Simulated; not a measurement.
The system is IrO2.

```
Ir O
1.0
     4.90337    0.00000    0.00000
     0.00000    4.90337    0.00000
     0.00000    0.00000    4.90337
Ir O
4 8
Direct
  0.00000 0.00000 0.00000
  0.00000 0.50000 0.50000
  0.50000 0.00000 0.50000
  0.50000 0.50000 0.00000
  0.34987 0.34987 0.34987
  0.65013 0.84987 0.15013
  0.15013 0.65013 0.84987
  0.84987 0.15013 0.65013
  0.65013 0.65013 0.65013
  0.34987 0.15013 0.84987
  0.84987 0.34987 0.15013
  0.15013 0.84987 0.34987
```

Measurements of this composition are mostly on another form, of space group No. 136.

* Program: an electronic-structure code
* Task: relaxation of cell and atoms
* Functional: LDA
* Potentials or basis: built-in PAW
* Cutoff: 420 eV (not typed: the program's choice for these potentials)
* k mesh: 5 × 5 × 5
* Occupations: fermi-dirac, width 0.05 eV
* Spin: no spin polarisation

At the start: volume 9.82 Å³/atom.

Problem. Where does the relaxation end?

Solution. It ends after 7 steps and the volume is 9.37 Å³/atom (-4.6 %); space group Pa-3 (No. 205, to 0.05 Å).

The path:
| step | energy change (eV) | largest force (eV/Å) | volume (Å³) |
| --- | --- | --- | --- |
| 1 | 0.0000 | 0.1099 | 117.89 |
| 2 | -0.3060 | 0.0337 | 112.22 |
| 3 | -0.3051 | 0.0040 | 112.59 |
| 4 | -0.3053 | 0.0000 | 112.57 |
| 5 | -0.2741 | 0.0004 | 112.57 |
| 6 | -0.2753 | 0.0000 | 112.43 |
| 7 | -0.2748 | 0.0000 | 112.43 |

Final structure:
```
Ir O
1.0
     4.82646    0.00000    0.00000
     0.00000    4.82646    0.00000
     0.00000    0.00000    4.82646
Ir O
4 8
Cartesian
  0.0000 0.0000 0.0000
  0.0000 2.4132 2.4132
  2.4132 0.0000 2.4132
  2.4132 2.4132 0.0000
  1.6878 1.6878 1.6878
  3.1387 4.1010 0.7255
  0.7255 3.1387 4.1010
  4.1010 0.7255 3.1387
  3.1387 3.1387 3.1387
  1.6878 0.7255 4.1010
  4.1010 1.6878 0.7255
  0.7255 4.1010 1.6878
```

Caveat: the plane-wave basis is chosen anew once the cell has moved, so the energies of steps on either side of that aren't comparable; the pressure holds a Pulay correction of +1.2 GPa for the finite cutoff; the PAW data sets come from PBE, with cores solved anew for the run's functional, which leaves a small shift of forces and pressure.

Cost: a run of the LDA cell relaxation behind this (12 atoms in its input) took 6.6 s of wall time on 4 threads of Intel Xeon 6975P-C (Granite Rapids), with a peak memory of 0.54 GiB. The command was `dft run input.yaml --threads 4 --pin off --max-ram 11264MiB --backend cpu --events-out ev --progress --plain --runs-dir out`. The host was shared, and the program was a development build.
